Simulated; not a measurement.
**TaO₂: what the smearing entropy tells about the Fermi level**

These are results of DFT PBE, scalar-relativistic, plane waves, PAW, not measurements.

```cif
data_structure
_symmetry_space_group_name_H-M 'P 1'
_symmetry_Int_Tables_number 1
_cell_length_a 5.0071
_cell_length_b 5.0071
_cell_length_c 2.8761
_cell_angle_alpha 90.000
_cell_angle_beta 90.000
_cell_angle_gamma 90.000
_cell_volume 72.11
loop_
_atom_site_label
_atom_site_type_symbol
_atom_site_fract_x
_atom_site_fract_y
_atom_site_fract_z
_atom_site_occupancy
Ta1 Ta 0.00000 0.00000 0.50000 1
Ta2 Ta 0.50000 0.50000 0.00000 1
O1 O 0.71472 0.28528 0.50000 1
O2 O 0.28528 0.71472 0.50000 1
O3 O 0.21472 0.21472 0.00000 1
O4 O 0.78528 0.78528 0.00000 1
```

The plane-wave cutoff is 420 eV and the Γ-centred k-mesh is 8×8×12. The spin treatment is unpolarised.

The same metal under several smearings of width σ, on one mesh. F is the free energy, TS the smearing's entropy term for the cell of 6 atoms, and E = F + TS. Gaussian occupations are ½ erfc[(ε − μ)/σ], and N counts both spins. Spin–orbit coupling is left out, which shifts the bands of heavy elements.

```
       rule  σ (eV) F − F(narrowest) (meV/atom) TS (meV/cell)
Fermi–Dirac    0.02                        0.000          4.489
Fermi–Dirac     0.1                       -6.809         75.540
Fermi–Dirac     0.2                      -24.692        277.111
Fermi–Dirac     0.3                      -52.626        586.666
   Gaussian     0.1                       -1.030         15.735
```

Q: For a density of states N (both spins) that is flat over the smeared range, TS = Nσ²/2 (Gaussian) and (π²/3)Nσ² (Fermi–Dirac). What N does each run give?

A:
| rule | σ (eV) | N (states/eV a cell) |
| --- | --- | --- |
| Fermi–Dirac | 0.02 | 3.41 |
| Fermi–Dirac | 0.1 | 2.30 |
| Fermi–Dirac | 0.2 | 2.11 |
| Fermi–Dirac | 0.3 | 1.98 |
| Gaussian | 0.1 | 3.15 |

Equal entropy needs σ_Gauss = π√(2/3) σ_FD = 2.57 σ_FD, so a Fermi–Dirac width acts like a Gaussian one 2.57 times as large. At moderate widths N lies between 2.30 and 3.41. The drift shows structure in the density of states within the smeared window (a rise with width points to a dip at the Fermi level, a fall to a peak or a steep flank), or a mesh too coarse for the narrower widths. At the narrowest widths only the few mesh levels within σ of μ count, so N can scatter there.

Q: To second order F = E0 − TS/2 and E = E0 + TS/2. How well does E0 = (E + F)/2 undo the smearing?

A:
```
       rule  σ (eV) F − E0(narrowest) (meV/atom) (E + F)/2 − E0(narrowest) (meV/atom)
Fermi–Dirac    0.02                         -0.37                                  0.00
Fermi–Dirac     0.1                         -7.18                                 -0.89
Fermi–Dirac     0.2                        -25.07                                 -1.97
Fermi–Dirac     0.3                        -53.00                                 -4.11
   Gaussian     0.1                         -1.40                                 -0.09
```

At Fermi–Dirac 0.1 eV the free energy is off by -7.18 meV/atom and the mean by -0.89. What remains is of order σ⁴ plus the mesh error of the narrowest run, which is no exact reference. Forces and stress are derivatives of F, not of E0, so they keep the σ² error.

The effective N falls steadily from 3.41 to 1.98 states/eV as the Fermi–Dirac window widens. The Gaussian run fits the same sequence once widths are compared at equal entropy, so its 3.15 does not conflict with the 2.30 found at the same nominal σ. This suggests that the Fermi level lies on or near a local maximum in the density of states, although a single mesh cannot prove it. Such structure is plausible for Ta(IV) in a rutile-type lattice: one d electron per metal partly fills the t2g-derived bands, and metal–metal overlap along the edge-sharing chains adds one-dimensional character.

The error left in the mean energy grows much more slowly than σ⁴ across the Fermi–Dirac series, even allowing for a constant offset. The wider windows are therefore probably beyond the range of the low-order expansion, and their N is an average rather than the value at the Fermi level. With only one Ta per chain repeat, the cell cannot show whether metal pairing, as in NbO₂, would remove these states.

Timing: 5 timed runs behind this (PBE single point; inputs of 6 atoms) took 10 to 15 s of wall time each (median 12 s), on one thread of Arm Neoverse V1 or Intel Xeon at 2.7 GHz. Launch command: `dft run input.yaml --threads 1 --pin off --max-ram 2560MiB --backend cpu --events-out ev --progress --plain --runs-dir out`. The hosts were shared with other jobs. The program was a development build.
